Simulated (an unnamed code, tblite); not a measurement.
NaAsF6: GFN1-xTB, run from Python

These are simulated results from tblite 0.8.0, not measurements. The cell began as a database structure and was relaxed with r2SCAN in plane waves (unnamed code). It may be hypothetical. All runs are without spin polarisation.

Space group R-3 (No. 148), trigonal; conventional cell a = 5.154 Å, c = 14.151 Å, 13.56 Å³ an atom. Na is surrounded by 6 F at 2.29 Å; As is surrounded by 6 F at 1.74 Å; F is surrounded by 1 As at 1.74 Å and 1 Na at 2.29 Å.

tblite solves periodic systems at the zone centre alone, so the script builds a cluster of 2×2×1 conventional cells (96 atoms), which folds in a coarse mesh of k points.

The script, run.py:

```python
import json
from ase import Atoms
from ase.build import make_supercell
from ase.units import Bohr, GPa, Hartree
from tblite.interface import Calculator

atoms = Atoms(['Na', 'As', 'F', 'F', 'F', 'F', 'F', 'F'],
              cell=[[2.577052, 1.487862, 4.716992], [-2.577052, 1.487862, 4.716992], [-0.0, -2.975724, 4.716992]],
              scaled_positions=[[0.5, 0.5, 0.5], [-0.0, 0.0, -0.0], [0.340591, 0.08207, 0.7906], [0.7906, 0.340591, 0.08207], [0.08207, 0.7906, 0.340591], [0.659409, 0.91793, 0.2094], [0.2094, 0.659409, 0.91793], [0.91793, 0.2094, 0.659409]],
              pbc=True)
cluster = make_supercell(atoms, [[0, 2, -2], [2, -2, 0], [-1, -1, -1]])
calc = Calculator('GFN1-xTB', cluster.numbers, cluster.positions / Bohr, lattice=cluster.cell[:] / Bohr, periodic=cluster.pbc)
calc.set('temperature', 0.02 / Hartree)
calc.set('max-iter', 150)
res = calc.singlepoint()
levels = res.get('orbital-energies') * Hartree
nv = round(res.get('orbital-occupations').sum() / 2)
cells = len(cluster) // len(atoms)
out = {'energy_per_cell': res.get('energy') * Hartree / cells, 'homo': levels[nv - 1], 'lumo': levels[nv],
       'stress': (-res.get('virial') * Hartree / cluster.get_volume() / GPa).tolist(), 'charges': res.get('charges')[:len(atoms)].tolist(), 'electrons': 2 * nv / cells}
json.dump(out, open('results.json', 'w'))
for key, value in out.items():
    print(key, value)
```

Command: `python run.py`.

What it printed:

```
------------------------------------------------------------
  cycle        total energy    energy error   density error
------------------------------------------------------------
      1     -374.0174716313  -3.7395780E+02   7.8650760E-01
      2     -406.1832154777  -3.2165744E+01   1.3895283E+00
      3     -398.3736008496   7.8096146E+00   3.7969755E-01
      4     -404.3934717468  -6.0198709E+00   7.0546439E-02
      5     -404.3362710050   5.7200742E-02   4.6912964E-02
      6     -404.4465867766  -1.1031577E-01   1.9187943E-02
      7     -404.4618438026  -1.5257026E-02   1.0165147E-02
      8     -404.4653903378  -3.5465352E-03   5.6609261E-03
      9     -404.4662039611  -8.1362330E-04   3.9622538E-03
     10     -404.4669074864  -7.0352533E-04   1.2646723E-03
     11     -404.4669857448  -7.8258407E-05   1.1750756E-05
     12     -404.4669857279   1.6913191E-08   1.8967124E-05
------------------------------------------------------------

energy_per_cell -917.1756068962483
homo -16.685927366893694
lumo -11.709828840549415
stress [[1.3741994585646453, -0.00013427993580496009, -1.8605248463508592e-06], [-0.00013427993580497952, 1.374027073628386, -1.3656951970017516e-06], [-1.8605248467336003e-06, -1.3656951969836933e-06, 1.1455876833529646]]
charges [0.6299206031813875, 0.4204733466422397, -0.1750614003597959, -0.17505292318663446, -0.1750661031560583, -0.1750591403257027, -0.1750852129919629, -0.17506137194589488]
electrons 48.0
```

The cycle table is in hartree for the whole cluster, and the lines after it are in eV (the energy for one cell). The printed stress is in GPa and positive in compression, and the pressure is its mean diagonal.

GFN1-xTB gives a gap of 4.98 eV. On the same cell, plane-wave PBE (unnamed code, 6×6×6 k points and the special points) gives a gap of 5.81 eV and r2SCAN a gap of 6.68 eV; on shared hosts these took about 10 and 22 core-seconds on the 8-atom cell. Semilocal gaps usually lie below measured ones. xTB was fitted to molecules, so gaps, charges and pressures of solids can be far off, and the gap also depends on the size of the cluster.

The same script was run on cells scaled at fixed shape and fractional coordinates:

```json
{"volume (Å³/atom)": "11.94", "energy (meV/atom)": "55.4", "pressure (GPa, positive in compression)": "10.70", "gap (eV)": "6.02"}
{"volume (Å³/atom)": "12.75", "energy (meV/atom)": "15.9", "pressure (GPa, positive in compression)": "5.19", "gap (eV)": "5.48"}
{"volume (Å³/atom)": "13.56", "energy (meV/atom)": "0.0", "pressure (GPa, positive in compression)": "1.30", "gap (eV)": "4.98"}
{"volume (Å³/atom)": "14.38", "energy (meV/atom)": "0.9", "pressure (GPa, positive in compression)": "-1.49", "gap (eV)": "4.50"}
{"volume (Å³/atom)": "15.19", "energy (meV/atom)": "13.9", "pressure (GPa, positive in compression)": "-3.52", "gap (eV)": "4.05"}
```

A Birch-Murnaghan fit puts the minimum at 13.91 Å³/atom, 2.5 % above the given cell, with a bulk modulus of 48.8 GPa at fixed shape.

xTB was fitted mostly to molecules, and a small cluster samples few k points, so gaps, pressures and kinks along a curve can be far from a solid's.

Spin-orbit coupling is left out.
